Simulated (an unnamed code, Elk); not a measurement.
Deforming CaF₂

```
CELL_PARAMETERS angstrom
0.00000 2.73125 2.73125
2.73125 0.00000 2.73125
2.73125 2.73125 0.00000
ATOMIC_POSITIONS crystal
Ca 0.00000 0.00000 0.00000
F 0.25000 0.25000 0.25000
F 0.75000 0.75000 0.75000
```

Atoms are numbered in the order listed.

The conventional cell has a = 5.463 Å, b = 5.463 Å, c = 5.463 Å, α = 90.00°, β = 90.00°, γ = 90.00°. Around Ca (atom 1) lie 8 F at 2.37 Å. F (atom 2) has 4 Ca at 2.37 Å as nearest neighbours.

The cell is COD entry 5000222, as deposited and not checked against the literature; nothing was relaxed.

These are results of Elk 11.2.3 with local patches, DFT, PBE, all-electron APW+lo, Dirac cores, scalar-relativistic bands, not measurements.

Numerical set-up: a Γ-centred 8×8×8 k mesh, Fermi–Dirac smearing of 0.0272 eV, R·Kmax = 8 on the mean sphere radius, lmax = 10, no spin polarisation; local orbitals for empty d or f shells were added to the species files; the unnamed code's LAPW agrees with Elk's plain run of this crystal within 0.15 eV in the gap (where the two part, Elk's levels and gaps are left out).

Semilocal functionals give too small gaps.

x, y and z are the Cartesian axes of the cell as listed; fractional coordinates follow a strain, and an engineering shear is twice the off-diagonal strain component.

Vzz stands for the principal value of largest size of the field-gradient tensor, whatever its axis.

Q: With this change (equal xy, yz and zx engineering shear strains of -3 %), what becomes of the field gradients and gap?

A: Vzz in 10²¹ V/m²: Ca1 0 → -1.39 (η = 0.00), F2 0 → -0.13 (η = 0.00); gap on the k mesh 7.30 → 7.31 eV.

Q: With this change (equal xy, yz and zx engineering shear strains of -1 %), what becomes of the field gradients and gap?

A: Vzz in 10²¹ V/m²: Ca1 0 → -0.43 (η = 0.00), F2 0 → -0.03 (η = 0.00); gap on the k mesh 7.30 → 7.30 eV.

Q: With this change (equal xy, yz and zx engineering shear strains of +2 %), what becomes of the field gradients and gap?

A: Vzz in 10²¹ V/m²: Ca1 0 → 0.81 (η = 0.00), F2 0 → 0.04 (η = 0.00); gap on the k mesh 7.30 → 7.30 eV.

With equal xy, yz and zx engineering shear strains of -2 %: Vzz in 10²¹ V/m²: Ca1 0 → -0.90 (η = 0.00), F2 0 → -0.08 (η = 0.00); gap on the k mesh 7.30 → 7.30 eV.

With equal xy, yz and zx engineering shear strains of +3 %: Vzz in 10²¹ V/m²: Ca1 0 → 1.16 (η = 0.00), F2 0 → 0.04 (η = 0.00); gap on the k mesh 7.30 → 7.31 eV.

Wall-clock times with 3 atoms in the input: unnamed code, 16 s on one thread of Arm Neoverse V2. The hosts were shared, and the unnamed code was a development build.
